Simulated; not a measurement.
# TiSeS under changes of volume

One of the cells (21.715 Å³/atom); the others are scaled copies at fixed shape and fractional positions:

```
Se Ti S
1.0
     3.48827    0.00000    0.00000
    -1.74413    3.02093    0.00000
     0.00000    0.00000    6.18189
Se Ti S
1 1 1
Direct
  0.66667 0.33333 0.24321
  0.33333 0.66667 0.98598
  0.00000 0.00000 0.77081
```

The cell comes from a database or a generator and needn't be the stable form of this composition.

| Quantity | Value |
| --- | --- |
| Program | unnamed code |
| Functional | PBEsol |
| Potentials or basis | built-in PAW |
| Cutoff | 420 eV (not typed: the program's choice for these potentials) |
| k mesh | 9 × 9 × 5 |
| Occupations | fermi-dirac, width 0.05 eV |
| Spin | no spin polarisation |

```csv
volume (Å³/atom),energy over the lowest point (meV/atom),pressure (GPa),largest force (eV/Å)
20.412,4.66,2.8,0.751
20.846,0.00,0.7,0.494
21.280,0.59,-1.1,0.255
21.715,?,?,?
22.149,15.45,-4.2,0.324
22.583,28.83,-5.6,0.514
23.017,45.65,-6.8,0.692
```

**Question.** What does the run at 21.715 Å³/atom give?

**Answer.** Energy over the lowest point 5.89 meV/atom; pressure -2.8 GPa; largest force 0.153 eV/Å.

Worked out: A Birch-Murnaghan fit of order 3 (a polynomial in V^(-2/3)) to the other rows has its minimum at 21.01 Å³/atom with B0 = V·E''(V) = 90 GPa and B' = 4.1 at fixed shape and positions, which overstates the stiffness. It gives 5.90 meV/atom at 21.715 Å³/atom, against the run's 5.89, and -dE/dV = -2.8 GPa, against -2.8.

Energies are extrapolated to zero smearing.

Caveats: this functional lacks dispersion, which binds the layers, so the pressure and a relaxed spacing across them are unreliable; the PAW data sets come from PBE, with cores solved anew for the run's functional, which leaves a small shift of forces and pressure.

Timing: 7 timed runs behind this (PBEsol single point; inputs of 3 atoms) took 4.6 to 7.7 s of wall time each (median 5.1 s), on one thread of Intel Xeon at 2.3 GHz. Launch command: `dft run input.yaml --threads 1 --pin off --max-ram 3584MiB --backend cpu --events-out ev --progress --plain --runs-dir out`. The hosts were shared, and the program was a development build.
